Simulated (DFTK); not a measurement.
# MgSe (P6_3mc) in DFTK: reference runs

Reference runs on MgSe: the cell as given.

All numbers are computed with DFTK 0.8.2; they aren't measurements. Logs are shortened: lines on timing, memory, paths and dates and some standing lists are left out, and cuts for length are marked.

**1. The crystal as given**

It takes space group P6_3mc (No. 186, hexagonal). The conventional cell has a = 4.221 Å, b = 4.221 Å, c = 6.817 Å, α = 90.00°, β = 90.00°, γ = 120.00°. Around Se (site symmetry 3m) lie 4 Mg at 2.57 to 2.58 Å. Around Mg (site symmetry 3m) lie 4 Se at 2.57 to 2.58 Å.

The cell comes from a database or a generator and needn't be the stable form of this composition.

**2. Single point, PBEsol**

run.jl reads:

```julia
using DFTK
using PseudoPotentialData
using Unitful, UnitfulAtomic
using LinearAlgebra, Printf
include("save.jl")
disable_threading()

# lattice vectors are the columns
lattice = austrip(1u"Å") * [  4.2214672133  -2.1107336067            0.0;
                      0.0    3.655897848            0.0;
                      0.0            0.0     6.81671783]
symbols   = [:Se, :Se, :Mg, :Mg]
positions = [[0.3333333333, 0.6666666667, 0.37668776],
             [0.6666666667, 0.3333333333, 0.87668776],
             [0.3333333333, 0.6666666667, 0.99831224],
             [0.6666666667, 0.3333333333, 0.49831224]]
pseudopotentials = PseudoFamily("dojo.nc.sr.pbesol.v0_4_1.standard.upf")
elements = Dict(s => ElementPsp(s, pseudopotentials) for s in unique(symbols))
atoms    = [elements[s] for s in symbols]

build_model(lattice, positions; symmetries=true) =
    model_DFT(lattice, atoms, positions;
              functionals=PBEsol(),
              temperature=austrip(0.05u"eV"),
              smearing=Smearing.FermiDirac(),
              symmetries)
Ecut  = 43.0  # hartree
kgrid = [7, 7, 4]
tol   = 1e-6
to_GPa = ustrip(uconvert(u"GPa", 1u"hartree/bohr^3"))

model = build_model(lattice, positions)
basis = PlaneWaveBasis(model; Ecut, kgrid)
display(basis)
scfres = self_consistent_field(basis;
                               tol,
                               nbandsalg=AdaptiveBands(model; n_bands_converge=33))
display(scfres.energies)
@printf "Fermi level: %.6f eV\n" ustrip(auconvert(u"eV", something(scfres.εF, NaN)))
forces = compute_forces_cart(scfres)
println("Forces (eV/Å)")
for (s, f) in zip(symbols, forces)
    @printf "%-3s %12.6f %12.6f %12.6f\n" s ustrip.(auconvert.(u"eV/Å", f))...
end
stress = compute_stresses_cart(scfres)
println("Stress (GPa)")
display(round.(stress * to_GPa; digits=4))
println("Levels at the first k-point (eV): ", round.(ustrip.(auconvert.(u"eV", scfres.eigenvalues[1][1:scfres.n_bands_converge])); digits=4))
save_scf!(scfres; forces, stress)
```

Potentials or basis: dojo.nc.sr.pbesol.v0_4_1.standard.upf (PBEsol).

The run is started by

```bash
> julia --threads=1 run.jl  # save.jl only writes the numbers to a file and isn't shown; printed stress counts tension as positive; times include loading and compiling
```

What it wrote:

```text
PlaneWaveBasis discretization:

    Ecut                 : 43.0 Ha
    fft_size             : (50, 50, 80), 200000 total points
    kgrid                : MonkhorstPack([7, 7, 4])
    num.   red. kpoints  : 196
    num. irred. kpoints  : 32

    Discretized Model(gga_x_pbe_sol+gga_c_pbe_sol, 3D):
        lattice (in Bohr)    : [7.97742   , -3.98871  , 0         ]
                               [0         , 6.90865   , 0         ]
                               [0         , 0         , 12.8817   ]
        unit cell volume     : 709.95 Bohr³

        atoms                : Mg₂Se₂
        pseudopot. family    : PseudoFamily("dojo.nc.sr.pbesol.v0_4_1.standard.upf")

        num. electrons       : 52
        spin polarization    : none
        temperature          : 0.0018375 Ha
        smearing             : DFTK.Smearing.FermiDirac()

        terms                : Kinetic()
                               AtomicLocal()
                               AtomicNonlocal()
                               Ewald(nothing)
                               PspCorrection()
                               Hartree()
                               Xc(gga_x_pbe_sol, gga_c_pbe_sol)
                               Entropy()
n     Energy            log10(ΔE)   log10(Δρ)   Diag   Δtime
---   ---------------   ---------   ---------   ----   ------
  1   -360.9917387843                   -0.88    5.0    46.3s
  2   -361.0081167551       -1.79       -1.48    1.1    19.7s
  3   -361.0088016853       -3.16       -1.94    3.1    28.1s
  4   -361.0088220628       -4.69       -2.72    1.4    19.3s
  5   -361.0088253981       -5.48       -3.17    3.6    29.7s
  6   -361.0088254987       -7.00       -3.89    2.0    19.3s
  7   -361.0088255186       -7.70       -4.25    3.5    30.0s
  8   -361.0088255190       -9.43       -5.17    1.6    20.0s
  9   -361.0088255190      -10.28       -5.36    3.8    30.0s
 10   -361.0088255190      -11.70       -6.09    1.0    17.7s
Energy breakdown (in Ha):
    Kinetic             224.4407558
    AtomicLocal         -345.8501501
    AtomicNonlocal      -141.1793019
    Ewald               -167.8021013
    PspCorrection       5.6194341
    Hartree             127.3524891
    Xc                  -63.5899513
    Entropy             -0.0000000

    total               -361.008825519022
Fermi level: 2.680670 eV
Forces (eV/Å)
Se      0.000004     0.000002     0.012456
Se     -0.000000     0.000004     0.012456
Mg      0.000004     0.000002    -0.009529
Mg     -0.000000     0.000004    -0.009529
Stress (GPa)
3×3 StaticArraysCore.SMatrix{3, 3, Float64, 9} with indices SOneTo(3)×SOneTo(3):
 0.2158   0.0      0.0
 0.0      0.2158  -0.0
 0.0     -0.0      0.288
Levels at the first k-point (eV): [-72.7148, -72.7148, -44.267, -44.267, -44.2669, -44.2669, -44.266, -44.2657, -44.2606, -44.2606, -44.2605, -44.2605, -39.674, -39.6722, -39.6707, -39.6707, -39.6704, -39.6704, -10.2769, -9.6929, -1.8645, 0.922, 0.922, 1.3646, 1.3646, 1.4249, 3.9364, 5.2558, 8.1663, 8.1663, 8.7268, 9.2018, 9.2018]
```

Run time: 7.5 min. Hardware: 1 thread of Intel Xeon at 2.70GHz, shared host; peak memory 3.1 GiB.

Results:

```
Free energy            : -9823.5506 eV
Pressure               : -0.2 GPa
Largest force          : 0.012 eV/Å
Band gap on the k mesh : 2.51 eV, direct
```

Forces in eV/Å, atoms in the order of the input:
```
Se   0.000  0.000  0.012
Se   0.000  0.000  0.012
Mg   0.000  0.000 -0.010
Mg   0.000  0.000 -0.010
```

As with any semilocal functional, this PBEsol gap is likely too small.
